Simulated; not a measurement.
Crystal: YSi.

```xyz
4
Lattice="2.1433 -5.2838 0.0000 2.1433 5.2838 0.0000 0.0000 0.0000 3.8337" Properties=species:S:1:pos:R:3 pbc="T T T"
Y     2.1433   -3.7977    0.9584
Y     2.1433    3.7977    2.8752
Si    2.1433   -0.7981    0.9584
Si    2.1433    0.7981    2.8752
```

The cell is a database's computed one.

| Quantity | Value |
| --- | --- |
| Program | unnamed code |
| Task | relaxation of cell and atoms |
| Functional | BLYP |
| Dispersion | D4 |
| Potentials or basis | built-in PAW |
| Cutoff | 420 eV (not typed: the program's choice for these potentials) |
| k mesh | 7 × 7 × 7 |
| Occupations | fermi-dirac, width 0.05 eV |
| Spin | no spin polarisation |

At the start: volume 21.71 Å³/atom.

Task: How do energy, volume and symmetry change on relaxing?

Result: It ends after 5 steps and the volume is 21.42 Å³/atom (-1.3 %); space group Cmcm (No. 63, to 0.05 Å).

Step by step:
```tsv
step	energy change (eV)	largest force (eV/Å)	volume (Å³)
1	0.0000	0.2452	86.83
2	-0.0112	0.0532	85.72
3	-0.0113	0.0408	85.59
4	-0.0116	0.0029	85.66
5	-0.0114	0.0030	85.66
```

Final structure:
```xyz
4
Lattice="2.1344 -5.2398 0.0000 2.1344 5.2398 0.0000 0.0000 0.0000 3.8297" Properties=species:S:1:pos:R:3 pbc="T T T"
Y     2.1344   -3.7673    0.9574
Y     2.1344    3.7673    2.8723
Si    2.1344   -0.8165    0.9574
Si    2.1344    0.8165    2.8723
```

Caveat: the plane-wave basis is chosen anew once the cell has moved, so the energies of steps on either side of that aren't comparable; the PAW data sets come from PBE, with cores solved anew for the run's functional, which leaves a small shift of forces and pressure.

Run time: the BLYP+D4 cell relaxation behind this (4 atoms in its input) took 12 s of wall time on 2 threads of Intel Xeon Platinum 8488C (Sapphire Rapids), with a peak memory of 0.49 GiB. The command was `dft run input.yaml --threads 2 --pin off --max-ram 5632MiB --backend cpu --events-out ev --progress --plain --runs-dir out`. The host was shared with other jobs. The program was a development build.
